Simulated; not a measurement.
# Convergence of SnAu with the k-point mesh

All numbers below come from an electronic-structure code, DFT PBE, scalar-relativistic, plane waves, PAW.

```cif
data_structure
_symmetry_space_group_name_H-M 'P 1'
_symmetry_Int_Tables_number 1
_cell_length_a 4.2964
_cell_length_b 4.2826
_cell_length_c 5.5390
_cell_angle_alpha 89.863
_cell_angle_beta 89.679
_cell_angle_gamma 120.394
_cell_volume 87.91
loop_
_atom_site_label
_atom_site_type_symbol
_atom_site_fract_x
_atom_site_fract_y
_atom_site_fract_z
_atom_site_occupancy
Sn1 Sn 0.37071 0.67335 0.23650 1
Sn2 Sn 0.64352 0.30519 0.74223 1
Au1 Au 0.00324 0.01908 0.02120 1
Au2 Au 0.97172 0.99234 0.52296 1
```

- plane-wave cutoff: 420 eV
- occupation rule: Gaussian smearing, 0.1 eV
- spin treatment: unpolarised

The atoms are held and the k-point mesh is swept. Energies are extrapolated to zero smearing and count from the reference run, 8×8×6. The cell was strained and its atoms displaced at random, so that forces don't vanish. The meshes are Γ-centred. Spin–orbit coupling is left out. Pressure is positive in compression.

Times are rough; the reference took 47 s on 1 thread of Arm Neoverse V2 (shared host), peak memory 0.68 GiB.

**Question.** Tried: 1×1×1, 2×2×1, 4×4×2, 4×4×4, 6×6×4, 8×8×6. From which k-point mesh on does the energy per atom stay within 100, 10 and 1 meV of the reference?

**Answer.** 4×4×2 for 100 meV, 6×6×4 for 10 meV, none but the reference for 1 meV. The reference itself isn't shown to be converged. At 6×6×4, where the energy is within 10 meV, force components still miss by up to 0.022 eV/Å, where the largest force is 1.477 eV/Å.

```
 mesh  ΔE (meV/atom) P (GPa) largest change of a force component (eV/Å) irreducible points wall time (s)
1×1×1           2481    23.37                                       0.928                   1           0.77
2×2×1            385    10.19                                       0.787                   4            1.5
4×4×2          -39.2     9.31                                       0.178                  20            4.7
4×4×4           11.2     9.72                                       0.082                  36            9.1
6×6×4           5.13     9.69                                       0.022                  76             18
8×8×6           0.00     9.52                                       0.000                 196             47
```